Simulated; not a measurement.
I need a check of PAW against all-electron LAPW of ThS, space group Fm-3m. Use the DFT code, driven from Python. Level of theory (first run): PBEsol, PAW, the default cutoff (420 eV here), 7×7×7 k-points, cold smearing of 0.1 eV.

```
Th S
1.0
     0.00000    2.84100    2.84100
     2.84100    0.00000    2.84100
     2.84100    2.84100    0.00000
Th S
1 1
Direct
  0.00000 0.00000 0.00000
  0.50000 0.50000 0.50000
```

`paw_lapw_ths.py`:
```python
"""Checking the PAW result for ThS with LAPW."""

import dft as az
import numpy as np


def count_gap(report):
    # lowest empty less highest filled band, counting bands; zero where they overlap
    return max(report.get("gap_by_band_count_ev") or 0.0, 0.0)


def main() -> None:
    structure = (
        az.Lattice.fcc(5.682)
        .space_group(225)
        .atom("Th", (0.0, 0.0, 0.0))
        .atom("S", (0.5, 0.0, 0.0))
        .primitive()
    )

    calculation = (
        structure.calculation()
        .functional("pbesol")
        .kpoints(7)
        .occupations("Marzari-Vanderbilt", width=0.1)
        .stress()
        .forces()
        .band_table()
    )
    variants = {
        "PAW": calculation.pseudopotentials("paw"),
        "LAPW": calculation.pseudopotentials("all_electron", lapw=True),
    }
    # totals differ by the cores that each treatment holds, so compare what does not depend on them
    rows = []
    for label, variant in variants.items():
        report = variant.run(threads=1, backend="cpu").report
        levels = np.array(report["eigenvalues_ev"][0]) - report["fermi_energy_ev"]
        print(label, "levels at the first k-point near E_F:", np.round(levels[np.abs(levels) < 5], 3))
        rows.append((label, report["n_electrons"], np.trace(report["stress_gpa"]) / 3, count_gap(report)))
    for row in rows:
        print("; ".join(f"{name} = {round(v, 4) if isinstance(v, float) else v}" for name, v in zip(["treatment", "electrons in bands", "P GPa", "gap by band count eV"], row)))


if __name__ == "__main__":
    main()
```

```console
$ python paw_lapw_ths.py
DeckWarning: basis.ecutwfc = 420 eV, auto-derived from the records' recommended cutoffs: set by Th (normal level)
PAW levels at the first k-point near E_F: [-4.207 -4.207 -4.207 -0.654 -0.654 -0.654  0.573  0.573]
LAPW levels at the first k-point near E_F: [-4.208 -4.208 -4.208 -0.655 -0.655 -0.655  0.571  0.571  0.624]
treatment = PAW; electrons in bands = 18.0; P GPa = -2.0763; gap by band count eV = 0.0
treatment = LAPW; electrons in bands = 44.0; P GPa = -2.0148; gap by band count eV = 0.0
```
(Warnings from the package without file and line.)

PAW gives -2.076 GPa and LAPW -2.015 GPa, 0.06 GPa apart. They took 0.5 and 2.9 s of processor time.

Notes:
- The computed bands are complete only to about 0.6 eV above the Fermi level.
- The mesh is modest for a metal, so energies can be off by several to tens of meV an atom and pressures by half a GPa or more; differences at equal mesh fare better.
- A gap by band count of zero or less means overlapping bands, a metal.
- The starting cell is as deposited in a crystallographic database; the results hold for this polymorph, which needn't be the stable one.
- Gaps and levels are Kohn-Sham values on a finite set of k-points, without spin-orbit coupling.
- Pressure is positive in compression; the treatments may keep other shells as core, so totals and counts of electrons can differ.
- Hardware and time: 4.1 s on 1 thread of Intel(R) Xeon(R) 6975P-C (Granite Rapids), on a shared host, peak memory 0.47 GiB.
